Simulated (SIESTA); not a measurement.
**LaC2 under changes of volume**

One of the cells (16.952 Å³/atom); the others are scaled copies at fixed shape and fractional positions:

```
La C
1.0
    -1.96700    1.96700    3.28600
     1.96700   -1.96700    3.28600
     1.96700    1.96700   -3.28600
La C
1 2
Direct
  0.00000 0.00000 0.00000
  0.59700 0.59700 0.00000
  0.40300 0.40300 0.00000
```

| Quantity | Value |
| --- | --- |
| Program | SIESTA 5.4.2 |
| Functional | PBE |
| Potentials or basis | PseudoDojo 0.4 standard (PBE files) |
| Basis | TZP (energy shift 0.003 Ry; two zetas on semicore shells) |
| Grid cutoff | 800 Ry |
| Energy shift | 0.003 Ry |
| k mesh | 7 × 7 × 7 |
| Occupations | fermi-dirac, width 0.05 eV |
| Spin | no spin polarisation |

```csv
volume (Å³/atom),energy over the lowest point (meV/atom),pressure (GPa),largest force (eV/Å)
15.935,87.49,16.1,4.688
16.274,57.17,12.6,4.062
16.613,33.90,9.5,3.467
16.952,17.11,6.5,2.900
17.291,?,?,?
17.630,0.68,1.5,1.851
17.969,0.00,-0.7,1.366
```

What does the run at 17.291 Å³/atom give?

Energy over the lowest point 6.27 meV/atom; pressure 3.9 GPa; largest force 2.362 eV/Å.

Worked out: A Birch-Murnaghan fit of order 3 (a polynomial in V^(-2/3)) to the other rows has its minimum at 17.85 Å³/atom with B0 = V·E''(V) = 115 GPa and B' = 3.8 at fixed shape and positions, which overstates the stiffness. It gives 6.21 meV/atom at 17.291 Å³/atom, against the run's 6.27, and -dE/dV = 3.8 GPa, against 3.9.

Energies are extrapolated to zero smearing.

Caveats: the basis of atomic orbitals isn't converged, which shifts pressures, moduli and gaps; forces of over 1 eV/Å show positions far from the minimum, so gaps and moduli don't describe the material at rest.

Cost: 7 timed runs behind this (PBE single point; inputs of 3 atoms) needed 2.8 to 5.3 min of wall time each (median 3.3 min), on one thread of Intel Xeon at 2.7 GHz. Launch command of the longest: `siesta LaC2.fdf > LaC2.out 2>&1`. The hosts were shared with other jobs, which can slow a run.
